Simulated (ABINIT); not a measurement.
WO3 in ABINIT: the effect of functional

WO3:

```
CELL_PARAMETERS angstrom
3.80620 0.00000 0.00000
0.00000 3.80620 0.00000
0.00000 0.00000 3.80620
ATOMIC_POSITIONS crystal
W 0.00000 0.00000 0.00000
O 0.50000 0.00000 0.00000
O 0.00000 0.50000 0.00000
O 0.00000 0.00000 0.50000
```

The cell comes from a database or a generator and needn't be the stable form of this composition.

Alike in all runs:

```yaml
Program: ABINIT 10.8.3 (patched build)
Task: band structure
k_mesh: 7 × 7 × 7
Occupations: fermi-dirac, width 0.05 eV
Spin: no spin polarisation
```

```tsv
functional	potentials or basis	cutoff	gap on the mesh (eV)	pressure (GPa)
LDA	JTH PAW LDA v2.0	626 eV	0.56	-6.2
PBEsol	JTH PAW PBE v2.0	626 eV	?	?
r2SCAN	JTH PAW PBE v2.0	762 eV	0.98	-2.2
```

Q: What does the run with functional PBEsol give?

A: gap on the mesh 0.60 eV; pressure 0.0 GPa.

Caveats: spin-orbit coupling is left out, which moves the levels of the heavy elements; the atomic spheres overlap; the PAW data sets were made with another functional, which shifts forces and pressure a little (some runs).

A k mesh can miss the band edges.

Wall time of the runs with 4 atoms in the input: LDA band structure, 55 s; PBEsol band structure, 76 s; r2SCAN band structure, 4.1 min. They ran on one thread of Arm Neoverse V2. Launch command: `abinit run.abi > log 2>&1`. Each time covers all that its run computed. The hosts were shared, so the times are rough.
